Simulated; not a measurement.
# BaPPt: further runs on the relaxed cell

One table from this session's results is given with a row withheld; the runs are named, their logs left out.

Method: DFT PBE, scalar-relativistic, plane waves, PAW.

### The system as given

Symmetry: P2_13, No. 198, cubic system. Conventional cell: a = 6.599 Å, b = 6.599 Å, c = 6.599 Å, α = 90.00°, β = 90.00°, γ = 90.00°. Ba (site symmetry 3) has 4 P at 3.16 to 3.29 Å and 7 Pt at 3.33 to 3.64 Å as nearest neighbours. P (site symmetry 3) is surrounded by 3 Pt at 2.38 Å and 4 Ba at 3.16 to 3.29 Å. Pt (site symmetry 3) has 3 P at 2.38 Å as nearest neighbours.

Coordinates:

```
Ba P Pt
1.0
     6.59863    0.00000    0.00000
     0.00000    6.59863    0.00000
     0.00000    0.00000    6.59863
Ba P Pt
4 4 4
Direct
  0.64047 0.35953 0.85953
  0.35953 0.85953 0.64047
  0.14047 0.14047 0.14047
  0.85953 0.64047 0.35953
  0.58313 0.91687 0.08313
  0.08313 0.58313 0.91687
  0.91687 0.08313 0.58313
  0.41687 0.41687 0.41687
  0.15088 0.34912 0.65088
  0.65088 0.15088 0.34912
  0.84912 0.84912 0.84912
  0.34912 0.65088 0.15088
```

It goes back to an entry of the Materials Project, which need not be the stable form.

This cell was relaxed beforehand with the same method: volume 23.94 Å³/atom, gap on the mesh none (metal).

Set-up of the first run:

File input.yaml:

```yaml
crystal:
  lattice:
    - [6.5986336318, 0.0, 0.0]
    - [0.0, 6.5986336318, 0.0]
    - [0.0, 0.0, 6.5986336318]
  atoms:
    - { symbol: Ba, position: [0.6404658384, 0.3595341616, 0.8595341616] }
    - { symbol: Ba, position: [0.3595341616, 0.8595341616, 0.6404658384] }
    - { symbol: Ba, position: [0.1404658384, 0.1404658384, 0.1404658384] }
    - { symbol: Ba, position: [0.8595341616, 0.6404658384, 0.3595341616] }
    - { symbol: P, position: [0.5831315213, 0.9168684787, 0.0831315213] }
    - { symbol: P, position: [0.0831315213, 0.5831315213, 0.9168684787] }
    - { symbol: P, position: [0.9168684787, 0.0831315213, 0.5831315213] }
    - { symbol: P, position: [0.4168684787, 0.4168684787, 0.4168684787] }
    - { symbol: Pt, position: [0.1508848083, 0.3491151917, 0.6508848083] }
    - { symbol: Pt, position: [0.6508848083, 0.1508848083, 0.3491151917] }
    - { symbol: Pt, position: [0.8491151917, 0.8491151917, 0.8491151917] }
    - { symbol: Pt, position: [0.3491151917, 0.6508848083, 0.1508848083] }
basis:
  ecutwfc: 420
kpoints:
  mp_grid: { grid: [6, 6, 6] }
hamiltonian:
  xc: pbesol
scf:
  occupations: { method: gaussian, width: 0.1 }
output:
  forces: true
  stress: true
  eigenvalues: true
relax:
  adjacent_minimum: "off"
  f_tol: 0.005
  max_steps: 50
  cell: { stress_tol: 0.05 }
```

Launch:

```
dft run input.yaml --threads 4 --pin off --max-ram 10240MiB --backend cpu --events-out ev --progress --plain --runs-dir out
```

Among the steps run: Relaxing with PBEsol; The cell under PBE+D3(BJ); Relaxing with LDA; The cell under r2SCAN.

One table of the session follows, with a row left open; its other results are not shown here.

It belongs to the step «One structure, several functionals». 

```
functional  a (Å)  b (Å)  c (Å)  volume (Å³/atom)
       PBE  6.599  6.599  6.599             23.94
    PBEsol  6.504  6.504  6.504             22.92
PBE+D3(BJ)  6.520  6.520  6.520             23.10
       LDA  6.454  6.454  6.454             22.40
    r2SCAN      ?      ?      ?                 ?
```

Q: Estimate the row for r2SCAN from the others.

The run gave: a (Å): 6.570; b (Å): 6.570; c (Å): 6.570; volume (Å³/atom): 23.63. In the column «a (Å)» it lies between PBE+D3(BJ) (6.520) and PBE (6.599).

Wall-clock times with 12 atoms in the input, where recorded: PBE cell relaxation, 1.9 min; PBE+D3(BJ) cell relaxation, 2.3 min; PBEsol cell relaxation, 2.3 min; LDA cell relaxation, 3.1 min; r2SCAN cell relaxation, 3.6 min. They ran on 4 threads of Intel Xeon at 2.5 GHz (Skylake/Cascade Lake). The times give a sense of scale, and aren't a controlled comparison. The hosts were shared, so the times are rough. The program was a development build.
